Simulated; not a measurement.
**Band structure of ZrRu**

```yaml
crystal:
  lattice:
    - [3.25000, 0.00000, 0.00000]
    - [0.00000, 3.25000, 0.00000]
    - [0.00000, 0.00000, 3.25000]
  atoms:
    - { symbol: Zr, position: [0.50000, 0.50000, 0.50000] }
    - { symbol: Ru, position: [0.00000, 0.00000, 0.00000] }
```

Atoms are numbered in the order listed.

The cell is COD entry 1539013, as deposited and not checked against the literature; nothing was relaxed.

Method: DFT, PBE, all-electron LAPW, Dirac equation with spin-orbit coupling.

Numerical set-up: a Γ-centred 13×13×13 k mesh, Fermi–Dirac smearing of 0.08 eV, basis error target 0.25 meV/atom, no spin polarisation.

Points in fractions of the reciprocal vectors of this cell: Γ (0, 0, 0), X (0, 0.5, 0), M (0.5, 0.5, 0), R (0.5, 0.5, 0.5). The path joins them by straight lines in the order Γ–X–M–Γ–R–X–R–M; legs that retrace an earlier one aren't tabulated. Energies are in eV from the Fermi level.

**Question.** Metal or insulator at this level of theory?

**Answer.** No gap opens: metallic or semimetallic.

**Question.** Tabulate bands 52 to 59, counted from the lowest band of the run, along the path.

**Answer.** 
```json
{"k (1/Å)": "0.00", "point": "Γ", "band 52": "-1.70", "band 53": "-1.70", "band 54": "-1.70", "band 55": "-1.52", "band 56": "-1.52", "band 57": "1.79", "band 58": "1.79", "band 59": "1.79"}
{"k (1/Å)": "0.19", "point": "", "band 52": "-1.72", "band 53": "-1.68", "band 54": "-1.68", "band 55": "-1.50", "band 56": "-1.50", "band 57": "1.56", "band 58": "1.56", "band 59": "1.87"}
{"k (1/Å)": "0.39", "point": "", "band 52": "-1.77", "band 53": "-1.67", "band 54": "-1.67", "band 55": "-1.40", "band 56": "-1.40", "band 57": "0.94", "band 58": "0.94", "band 59": "2.05"}
{"k (1/Å)": "0.58", "point": "", "band 52": "-1.80", "band 53": "-1.67", "band 54": "-1.67", "band 55": "-1.20", "band 56": "-1.20", "band 57": "0.11", "band 58": "0.11", "band 59": "1.94"}
{"k (1/Å)": "0.77", "point": "", "band 52": "-1.80", "band 53": "-1.65", "band 54": "-1.65", "band 55": "-1.00", "band 56": "-1.00", "band 57": "-0.69", "band 58": "-0.69", "band 59": "1.27"}
{"k (1/Å)": "0.97", "point": "X", "band 52": "-1.79", "band 53": "-1.63", "band 54": "-1.63", "band 55": "-1.10", "band 56": "-1.10", "band 57": "-0.91", "band 58": "-0.91", "band 59": "1.03"}
{"k (1/Å)": "1.16", "point": "", "band 52": "-1.91", "band 53": "-1.74", "band 54": "-1.74", "band 55": "-1.34", "band 56": "-1.34", "band 57": "-0.53", "band 58": "-0.53", "band 59": "0.72"}
{"k (1/Å)": "1.35", "point": "", "band 52": "-2.29", "band 53": "-2.03", "band 54": "-2.03", "band 55": "-1.20", "band 56": "-1.20", "band 57": "0.39", "band 58": "0.39", "band 59": "0.54"}
{"k (1/Å)": "1.55", "point": "", "band 52": "-2.62", "band 53": "-1.65", "band 54": "-1.65", "band 55": "-0.15", "band 56": "-0.15", "band 57": "0.46", "band 58": "0.46", "band 59": "1.40"}
{"k (1/Å)": "1.74", "point": "", "band 52": "-2.97", "band 53": "-0.59", "band 54": "-0.59", "band 55": "0.49", "band 56": "0.49", "band 57": "1.00", "band 58": "1.00", "band 59": "2.11"}
{"k (1/Å)": "1.93", "point": "M", "band 52": "-3.09", "band 53": "0.03", "band 54": "0.03", "band 55": "0.63", "band 56": "0.63", "band 57": "1.60", "band 58": "1.60", "band 59": "1.60"}
{"k (1/Å)": "2.21", "point": "", "band 52": "-2.78", "band 53": "-0.93", "band 54": "-0.93", "band 55": "-0.18", "band 56": "-0.18", "band 57": "1.32", "band 58": "1.32", "band 59": "1.95"}
{"k (1/Å)": "2.48", "point": "", "band 52": "-2.40", "band 53": "-1.93", "band 54": "-1.93", "band 55": "-1.51", "band 56": "-1.51", "band 57": "0.96", "band 58": "0.96", "band 59": "1.41"}
{"k (1/Å)": "2.75", "point": "", "band 52": "-2.20", "band 53": "-1.86", "band 54": "-1.86", "band 55": "-1.20", "band 56": "-1.20", "band 57": "1.22", "band 58": "1.22", "band 59": "1.72"}
{"k (1/Å)": "3.03", "point": "", "band 52": "-1.83", "band 53": "-1.70", "band 54": "-1.70", "band 55": "-1.40", "band 56": "-1.40", "band 57": "1.53", "band 58": "1.53", "band 59": "1.80"}
{"k (1/Å)": "3.30", "point": "Γ", "band 52": "-1.70", "band 53": "-1.70", "band 54": "-1.70", "band 55": "-1.52", "band 56": "-1.52", "band 57": "1.79", "band 58": "1.79", "band 59": "1.79"}
{"k (1/Å)": "3.64", "point": "", "band 52": "-1.88", "band 53": "-1.81", "band 54": "-1.81", "band 55": "-1.29", "band 56": "-1.29", "band 57": "1.63", "band 58": "1.63", "band 59": "1.66"}
{"k (1/Å)": "3.97", "point": "", "band 52": "-2.38", "band 53": "-2.36", "band 54": "-2.36", "band 55": "-1.89", "band 56": "-1.89", "band 57": "1.68", "band 58": "1.68", "band 59": "1.74"}
{"k (1/Å)": "4.30", "point": "", "band 52": "-2.84", "band 53": "-2.47", "band 54": "-2.47", "band 55": "-2.45", "band 56": "-2.45", "band 57": "1.41", "band 58": "1.41", "band 59": "1.48"}
{"k (1/Å)": "4.64", "point": "", "band 52": "-2.00", "band 53": "-1.95", "band 54": "-1.95", "band 55": "-1.91", "band 56": "-1.91", "band 57": "0.50", "band 58": "0.50", "band 59": "0.56"}
{"k (1/Å)": "4.97", "point": "R", "band 52": "-2.06", "band 53": "-1.87", "band 54": "-1.87", "band 55": "-1.87", "band 56": "-1.87", "band 57": "0.11", "band 58": "0.11", "band 59": "0.11"}
{"k (1/Å)": "5.25", "point": "", "band 52": "-2.24", "band 53": "-1.92", "band 54": "-1.92", "band 55": "-1.44", "band 56": "-1.44", "band 57": "0.23", "band 58": "0.23", "band 59": "0.48"}
{"k (1/Å)": "5.52", "point": "", "band 52": "-2.70", "band 53": "-2.04", "band 54": "-2.04", "band 55": "-1.02", "band 56": "-1.02", "band 57": "0.47", "band 58": "0.47", "band 59": "1.04"}
{"k (1/Å)": "5.79", "point": "", "band 52": "-2.62", "band 53": "-2.07", "band 54": "-2.07", "band 55": "-1.14", "band 56": "-1.14", "band 57": "0.70", "band 58": "0.70", "band 59": "1.26"}
{"k (1/Å)": "6.07", "point": "", "band 52": "-2.23", "band 53": "-1.59", "band 54": "-1.59", "band 55": "-1.50", "band 56": "-1.50", "band 57": "-0.19", "band 58": "-0.19", "band 59": "0.87"}
{"k (1/Å)": "6.34", "point": "X", "band 52": "-1.79", "band 53": "-1.63", "band 54": "-1.63", "band 55": "-1.10", "band 56": "-1.10", "band 57": "-0.91", "band 58": "-0.91", "band 59": "1.03"}
{"k (1/Å)": "7.71", "point": "R", "band 52": "-2.06", "band 53": "-1.87", "band 54": "-1.87", "band 55": "-1.87", "band 56": "-1.87", "band 57": "0.11", "band 58": "0.11", "band 59": "0.11"}
{"k (1/Å)": "7.90", "point": "", "band 52": "-2.42", "band 53": "-1.62", "band 54": "-1.62", "band 55": "-1.53", "band 56": "-1.53", "band 57": "0.10", "band 58": "0.10", "band 59": "0.33"}
{"k (1/Å)": "8.10", "point": "", "band 52": "-3.02", "band 53": "-0.86", "band 54": "-0.86", "band 55": "-0.79", "band 56": "-0.79", "band 57": "0.08", "band 58": "0.08", "band 59": "0.57"}
{"k (1/Å)": "8.29", "point": "", "band 52": "-3.09", "band 53": "0.04", "band 54": "0.04", "band 55": "0.09", "band 56": "0.09", "band 57": "0.16", "band 58": "0.16", "band 59": "0.65"}
{"k (1/Å)": "8.48", "point": "", "band 52": "-3.10", "band 53": "0.03", "band 54": "0.03", "band 55": "0.63", "band 56": "0.63", "band 57": "1.09", "band 58": "1.09", "band 59": "1.10"}
{"k (1/Å)": "8.68", "point": "M", "band 52": "-3.09", "band 53": "0.03", "band 54": "0.03", "band 55": "0.63", "band 56": "0.63", "band 57": "1.60", "band 58": "1.60", "band 59": "1.60"}
```

Timing: the run behind this (2 atoms in its input) took 7.1 min (wall time) on one thread of Arm Neoverse V1, with a peak memory of 0.99 GiB. The command was `dft run input.yaml --threads 1 --pin off --max-ram 2048MiB --backend cpu --events-out ev --progress --plain --runs-dir out`. The host was shared, so the time is rough. The program was a development build.
